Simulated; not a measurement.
Runs of the program on Te2Mo. The structure is monoclinic, space group P2_1/m (No. 11). The conventional cell has a = 6.330 Å, b = 3.469 Å, c = 13.860 Å, α = 90.00°, β = 93.92°, γ = 90.00°. Around Te (site symmetry m) lie 3 Mo at 2.79 to 2.81 Å. Te (site symmetry m) has 3 Mo at 2.70 Å as nearest neighbours. Te (site symmetry m) has 3 Mo at 2.79 to 2.82 Å as nearest neighbours. Around Te (site symmetry m) lie 3 Mo at 2.70 to 2.71 Å. Mo (site symmetry m) has 6 Te at 2.70 to 2.82 Å and 2 Mo at 2.89 Å as nearest neighbours. Around Mo (site symmetry m) lie 6 Te at 2.70 to 2.81 Å and 2 Mo at 2.90 Å.

| task | level | cell | cutoff (eV) | points for each segment of the path | gap on the mesh (eV) | pressure (GPa) | relaxed volume (Å³/atom) | largest force (eV/Å) |
| --- | --- | --- | --- | --- | --- | --- | --- | --- |
| relaxation of cell and atoms | RPBE+D3(BJ) | relaxed | 420 | - | - | 0.0 | 18.85 | 0.01 |
| relaxation of cell and atoms | PBEsol+D4 | relaxed | 420 | - | none | 0.0 | 23.56 | - |
| band structure | revPBE | as given | 420 | 10 | none | (b) | - | 0.22 |
| band structure | r2SCAN | as given | 500 | 10 | none | (a) | - | 0.30 |
| relaxation of cell and atoms | RPBE | relaxed | 420 | - | none | 0.0 | 35.97 | - |

Alike in all rows: potentials or basis built-in PAW; no spin polarisation; k mesh 4 × 8 × 2; smearing fermi-dirac 0.05 eV.

Fill in the values left out.

(a) 2.0; (b) 3.9.

Caveats: the PAW data sets come from PBE, with cores solved anew for the run's functional, which leaves a small shift of forces and pressure; the plane-wave basis is chosen anew once the cell has moved, so the energies of steps on either side of that aren't comparable (some runs); the volume moved by over 15 % (some runs); spin-orbit coupling is left out, which moves the levels of the heavy elements (some runs); the volume moved by -25 % from the deposited cell, more than functionals usually miss (some runs); pairwise dispersion overbinds metals, which lowers pressure and volume (some runs); this functional lacks dispersion, which binds the layers, so the pressure and a relaxed spacing across them are unreliable, and here the layers came unbound (some runs).

A k mesh can miss the band edges, and the runs leave out spin-orbit coupling on Mo, Te.

A gap of «none» marks a metal or a gap under the smearing width.

Runs at the PBE level aren't shown here.

Wall time of the runs with 12 atoms in the input: revPBE band structure, 99 s; r2SCAN band structure, 3.6 min; PBEsol+D4 cell relaxation, 3.8 min; RPBE+D3(BJ) cell relaxation, 5.4 min; RPBE cell relaxation, 13 min. They ran on 4 threads of Intel Xeon at 2.5 GHz (Skylake/Cascade Lake). Launch command: `dft run input.yaml --threads 4 --pin off --max-ram 11264MiB --backend cpu --events-out ev --progress --plain --runs-dir out`. Each time covers all that its run computed. The hosts were shared, and the program was a development build.
